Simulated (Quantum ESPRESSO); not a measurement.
## SiRu: equation of state with r2SCAN

SiRu:

```
Ru Si
1.0
     2.91612    0.00000    0.00000
     0.00000    2.91612    0.00000
     0.00000    0.00000    2.91612
Ru Si
1 1
Direct
  0.00000 0.00000 0.00000
  0.50000 0.50000 0.50000
```

The cell comes from a database or a generator and needn't be the stable form of this composition.

```yaml
Program: Quantum ESPRESSO 7.5
Task: equation of state
Functional: r2SCAN
Potentials_or_basis: SG15 PBE 1.2
Cutoff: 952 eV
Density_cutoff: 3810 eV
k_mesh: 7 × 7 × 7
Occupations: fermi-dirac, width 0.05 eV
Spin: no spin polarisation
Symmetry: off
Mixing_beta: 0.5
Most_SCF_iterations: 120
SCF_threshold: 1e-08 Ry
```

```json
{
 "Equilibrium volume": "12.44 Å³/atom",
 "Bulk modulus": "266 GPa",
 "Pressure derivative of the bulk modulus": "3.7"
}
```

Energy against volume, from the lowest point:
```tsv
volume (Å³/atom)	energy (meV/atom)
11.655	45.64
11.903	20.59
12.151	5.74
12.399	0.00
12.647	2.56
12.895	12.77
13.143	29.97
```

All runs of the series together: 4.9 min on 2 threads of Intel(R) Xeon(R) 6975P-C (Granite Rapids), on a shared host.

Caveat: the potentials were made for another functional, which shifts forces and pressure.
